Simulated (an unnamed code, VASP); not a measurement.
Two plane-wave programs on AgBr

INCAR

```
  PREC = Accurate
  ENCUT = 520
  EDIFF = 1E-7
  ISMEAR = 0
  SIGMA = 0.05
  LREAL = False
  LASPH = True
  NELM = 100
  ALGO = Fast
  ISIF = 2
  LWAVE = False
  LCHARG = False
  GGA = PS
  NBANDS = 16
```

Contents of KPOINTS:

```
regular mesh
0
Gamma
  10 10 10
```

POSCAR

```
AgBr
1.0
    0.0075614510      2.8173908705      2.8075494400
    2.7889344175      0.0094662440      2.8056446470
    2.7881840445      2.8147357045      0.0102166170
Ag Br
1 1
Direct
    0.4992758268      0.5108487379      0.4834756848
    0.0007241732     -0.0108487379      0.0165243152
```

Input for the unnamed code:

```yaml
crystal:
  lattice:
    - [0.007561451, 2.8173908705, 2.80754944]
    - [2.7889344175, 0.009466244, 2.805644647]
    - [2.7881840445, 2.8147357045, 0.010216617]
  atoms:
    - { symbol: Ag, position: [0.4992758268, 0.5108487379, 0.4834756848] }
    - { symbol: Br, position: [0.0007241732, -0.0108487379, 0.0165243152] }
basis:
  ecutwfc: 420
kpoints:
  mp_grid: { grid: [10, 10, 10] }
hamiltonian:
  xc: pbesol
scf:
  occupations: { method: gaussian, width: 0.05 }
output:
  forces: true
  stress: true
  eigenvalues: true
```

Change from the starting cell: all atoms moved at random, cell strained at random.

Alike in both runs: task single point; functional PBEsol; k mesh 10 × 10 × 10; occupations gaussian, width 0.05 eV; no spin polarisation.

|  | VASP | unnamed code |
| --- | --- | --- |
| version | VASP 6.6.1 | unnamed code |
| potentials or method | VASP PAW PBE potentials, release 64 (Ag, Br) | scalar-relativistic, plane waves, PAW |
| plane-wave cutoff (eV) | 520 | 420 |
| valence electrons in the cell | 18 | 26 |

|  | VASP | unnamed code | unnamed code less VASP |
| --- | --- | --- | --- |
| gap on the k mesh at the Fermi level (eV) | 0.48 | 0.48 | 0.000 |
| least direct gap on the mesh (eV) | 2.56 | 2.56 | +0.001 |
| pressure (GPa) | 2.6 | 2.6 | +0.04 |
| largest component of the traceless stress (GPa) | 0.13 | 0.13 | 0.000 |
| rms of the force components (eV/Å) | 0.112 | 0.112 | -0.0006 |

Atom by atom the forces differ by 0.001 eV/Å (rms over components). The two sets of potentials don't hold the same shells in valence.

Caveats: the PAW data sets were made with another functional, which shifts forces and pressure a little (VASP). A k mesh can miss the band edges.

Cost of the runs:

|  | unnamed code | VASP |
| --- | --- | --- |
| wall time | 56 s | not given |
| run on | 1 thread | 1 core |
| processor | not recorded | Intel Xeon Platinum 8259CL (Skylake/Cascade Lake) |
| launch command | `dft run input.yaml --threads 1 --pin off --max-ram 1331MiB --backend cpu --events-out ev --progress --plain --runs-dir out` | `mpirun -np 1 vasp_std > vasp.out` |

Each run was timed once on a shared host, so it is rough. A time includes anything else that the run computed. The unnamed code was a development build.
